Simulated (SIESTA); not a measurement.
Runs of SIESTA 5.4.2 on MgTe. The structure is hexagonal, space group P6_3mc (No. 186). The conventional cell has a = 4.520 Å, b = 4.520 Å, c = 7.330 Å, α = 90.00°, β = 90.00°, γ = 120.00°. Around Te (site symmetry 3m) lie 4 Mg at 2.74 to 2.82 Å. Around Mg (site symmetry 3m) lie 4 Te at 2.74 to 2.82 Å. 

```csv
task,level,potentials or basis,broadening (eV),window to (eV),optical mesh offset,gap on the mesh (eV),pressure (GPa),largest force (eV/Å)
optical spectrum,PBE,"PseudoDojo 0.4 standard (PBE files), DZP (energy shift 0.003 Ry; two zetas on semicore shells)",0.2 eV,40 eV,true,2.54,2.9,0.28
band structure,LDA,"PseudoDojo 0.4 standard (LDA files), DZP (energy shift 0.003 Ry; two zetas on semicore shells)",-,-,-,2.35,0.4,(b)
band structure,PBE,"PseudoDojo 0.4 standard (PBE files), DZP (energy shift 0.003 Ry; two zetas on semicore shells)",-,-,-,2.54,2.9,0.28
band structure,PBEsol,"PseudoDojo 0.4 standard (PBEsol files), DZP (energy shift 0.003 Ry; two zetas on semicore shells)",-,-,-,(a),1.7,0.27
```

Alike in all rows: no spin polarisation; cell as given; k mesh 7 × 7 × 4; smearing fermi-dirac 0.05 eV; grid cutoff 800 Ry; energy shift 0.003 Ry.

Fill in the values left out.

(a) 2.45; (b) 0.26.

Caveats: spin-orbit coupling is left out, which moves the levels of the heavy elements; the basis of atomic orbitals isn't converged, which shifts pressures, moduli and gaps; the basis holds too few empty states to meet the f-sum rule, so the spectrum is short of weight at high energy (some runs); spectra need much finer meshes, so this one isn't converged (some runs); independent-particle spectra lack excitons (some runs); an odd mesh through Γ misses points on the zone boundary, where band edges often lie (some runs).

A k mesh can miss the band edges, and the runs leave out spin-orbit coupling on Te.

Time and hardware: 4 timed runs behind this (inputs of 4 atoms) needed 34 to 47 s of wall time each, on one thread of Arm Neoverse V2. For example: LDA band structure, 34 s; PBE band structure, 37 s; PBEsol band structure, 38 s. Launch command of the longest: `siesta < MgTe.fdf > MgTe.out 2>&1`. The times give a sense of scale, and aren't a controlled comparison. The hosts were shared with other jobs, which can slow a run.
